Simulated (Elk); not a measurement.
# Compton profiles of RbCl (Fm-3m)

```
Rb Cl
1.0
     0.00000    3.27400    3.27400
     3.27400    0.00000    3.27400
     3.27400    3.27400    0.00000
Rb Cl
1 1
Direct
  0.00000 0.00000 0.00000
  0.50000 0.50000 0.50000
```

Level of theory, where no other is named: PBEsol, all-electron APW+lo in Elk 11.2.3 with local patches, scalar-relativistic. k mesh 8×8×8, Fermi-Dirac smearing of 0.027 eV, RKmax 7.5. Cell and positions are as listed in the database, not relaxed.

The momentum density of the 16 electrons in bands (cores left out) is summed up to 8 bohr⁻¹ and integrated over planes: J(p) = ∬ ρ(p) d²p⊥, in electrons a cell per bohr⁻¹, impulse approximation, no correlation correction.

Question: What are the directional profiles (Cartesian directions)?

Answer: 

```json
{"p (bohr⁻¹)": "0.00", "J[100]": "8.311", "J[110]": "8.320", "J[111]": "8.320"}
{"p (bohr⁻¹)": "0.25", "J[100]": "8.033", "J[110]": "8.011", "J[111]": "8.028"}
{"p (bohr⁻¹)": "0.50", "J[100]": "6.666", "J[110]": "6.795", "J[111]": "6.814"}
{"p (bohr⁻¹)": "0.75", "J[100]": "4.886", "J[110]": "4.860", "J[111]": "4.813"}
{"p (bohr⁻¹)": "1.00", "J[100]": "3.135", "J[110]": "2.912", "J[111]": "2.928"}
{"p (bohr⁻¹)": "1.25", "J[100]": "1.534", "J[110]": "1.637", "J[111]": "1.646"}
{"p (bohr⁻¹)": "1.50", "J[100]": "0.832", "J[110]": "0.903", "J[111]": "0.896"}
{"p (bohr⁻¹)": "1.75", "J[100]": "0.517", "J[110]": "0.500", "J[111]": "0.502"}
{"p (bohr⁻¹)": "2.00", "J[100]": "0.337", "J[110]": "0.310", "J[111]": "0.308"}
{"p (bohr⁻¹)": "2.25", "J[100]": "0.216", "J[110]": "0.219", "J[111]": "0.218"}
{"p (bohr⁻¹)": "2.50", "J[100]": "0.174", "J[110]": "0.175", "J[111]": "0.175"}
{"p (bohr⁻¹)": "2.75", "J[100]": "0.154", "J[110]": "0.153", "J[111]": "0.153"}
{"p (bohr⁻¹)": "3.00", "J[100]": "0.138", "J[110]": "0.136", "J[111]": "0.136"}
{"p (bohr⁻¹)": "3.25", "J[100]": "0.119", "J[110]": "0.122", "J[111]": "0.122"}
{"p (bohr⁻¹)": "3.50", "J[100]": "0.105", "J[110]": "0.108", "J[111]": "0.107"}
{"p (bohr⁻¹)": "3.75", "J[100]": "0.095", "J[110]": "0.093", "J[111]": "0.093"}
{"p (bohr⁻¹)": "4.00", "J[100]": "0.085", "J[110]": "0.080", "J[111]": "0.080"}
```

Question: How many electrons have |p| along the first direction under 4 bohr⁻¹, and how large is the anisotropy?

Answer: Twice the area under J[100] is 15.57 (the cutoff trims the planes, and the coarse grid in p adds an error of a per cent or so) of 16; the rest lies at higher momentum, in the tails that orthogonality to the cores and any tightly bound shells give, or beyond the cutoff. Against J[100], the largest difference is J[110] − J[100] near p = 1.00, -0.224, or -2.7 % of J(0).

Limits of these numbers: the listed cell is idealised, measured hot or off later refinements; this read-out of Elk was held against a second program or published values on a few crystals only.

Cost: the Elk run behind this (2 atoms in its input, one SCF iteration) needed 1.8 min of wall time on one thread of Arm Neoverse V1. Command: `OMP_NUM_THREADS=1 elk`. The host was shared, so the time is rough.
